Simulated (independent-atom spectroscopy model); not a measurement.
## GdSi₂Pt₂: X-ray fluorescence

Material: GdSi₂Pt₂, density 11.675 g/cm³ (from a cell in the Crystallography Open Database). Simulated primary fluorescence of a thick homogeneous sample (Sherman equation, xraylib cascade cross sections); no secondary enhancement or detector response. Only a fixed set of main lines is modelled (Kα, Kβ; from Sc Lℓ, Lη, Lα, Lβ1-4,6,15, Lγ1-3; from Gd Mα and Mβ, which are rough), and Siegbahn partners within 80 eV are merged at their weighted mean. Lines under 1 keV or 0.3 % are left out.

Input settings:

```yaml
task: "xrf"
elements: ["Gd", "Si", "Pt"]
counts: [1, 2, 2]
density: 11.675   # g/cm^3
photon_energy: 17.479   # keV
incidence_angle: 90   # deg
take_off_angle: 30   # deg
```

Conditions: 17.479 keV photons, incidence 90°, take-off 30° from the surface.

| energy (keV) | assignment | relative intensity | depth (μm) |
| --- | --- | --- | --- |
| 2.050 | Pt Mα1,2 | 1.9 | 0.24 |
| 2.127 | Pt Mβ | 1.0 | 0.25 |
| 6.054 | Gd Lα1,2 | 7.0 | 1.1 |
| 6.687 | Gd Lβ4 | 1.2 | 1.4 |
| 6.713 | Gd Lβ1 | 5.5 | 1.4 |
| 6.832 | Gd Lβ3 | 1.8 | 1.5 |
| 7.102 | Gd Lβ2,15 | 1.7 | 1.6 |
| 7.790 | Gd Lγ1 | 1.1 | 1.6 |
| 8.098 | Gd Lγ2,3 | 0.77 | 1.6 |
| 8.266 | Pt Lℓ | 4.4 | 1.6 |
| 9.362 | Pt Lα2 | 11.2 | 2.0 |
| 9.443 | Pt Lα1 | 100.0 | 2.0 |
| 9.975 | Pt Lη | 1.9 | 2.2 |
| 10.840 | Pt Lβ6 | 1.8 | 2.6 |
| 10.854 | Pt Lβ4 | 7.9 | 2.7 |
| 11.071 | Pt Lβ1 | 87.0 | 2.8 |
| 11.235 | Pt Lβ3 | 9.9 | 2.8 |
| 11.248 | Pt Lβ2,15 | 28.8 | 2.8 |
| 12.942 | Pt Lγ1 | 15.2 | 2.5 |
| 13.273 | Pt Lγ2 | 1.9 | 2.6 |
| 13.361 | Pt Lγ3 | 2.1 | 2.2 |

The depth is the 1/e sampling depth of each line in this geometry.

Problem. How do the shares of the listed intensity compare with the atomic fractions?

Solution. Pt: 93.5 % of the intensity, 40.0 % of the atoms; Gd: 6.5 % of the intensity, 20.0 % of the atoms. Excitation, fluorescence yield and absorption in the matrix differ from line to line. No peak is listed for Si (not excited, outside the range or under the cut).
